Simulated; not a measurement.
The system is CsCaF3.

```
CELL_PARAMETERS angstrom
4.52053 0.00000 0.00000
0.00000 4.52053 0.00000
0.00000 0.00000 4.52053
ATOMIC_POSITIONS crystal
Cs 0.00000 0.00000 0.00000
Ca 0.50000 0.50000 0.50000
F 0.50000 0.50000 0.00000
F 0.50000 0.00000 0.50000
F 0.00000 0.50000 0.50000
```

The cell comes from a database or a generator and needn't be the stable form of this composition.

Base run:

- Program: an electronic-structure code
- Functional: PBEsol
- Potentials or basis: all-electron LAPW, scalar-relativistic
- Cutoff: 262 eV (chosen from the basis error)
- Basis error allowed: 0.002 eV/atom
- k mesh: 6 × 6 × 6
- Occupations: fermi-dirac, width 0.05 eV
- Spin: no spin polarisation

Its results: band gap on the k mesh 6.97 eV, indirect (least direct gap 7.00 eV); pressure -0.9 GPa.

**Question.** The run is repeated on the same cell with these changes: functional from PBEsol to r2SCAN. What comes out?

**Answer.** Band gap on the k mesh 8.03 eV, indirect (least direct gap 8.05 eV); pressure -0.1 GPa.

r2SCAN gives the wider gap, since meta-GGAs in the generalised Kohn-Sham scheme recover part of the derivative discontinuity.

Caveats: spin-orbit coupling is left out, which moves the levels of the heavy elements.

Wall-clock times with 5 atoms in the input: PBEsol band structure, 9.1 s; r2SCAN band structure, 11 s. They ran on 4 threads of Intel Xeon Platinum 8259CL (Skylake/Cascade Lake). The times give a sense of scale, and aren't a controlled comparison. The hosts were shared, so the times are rough. The program was a development build.
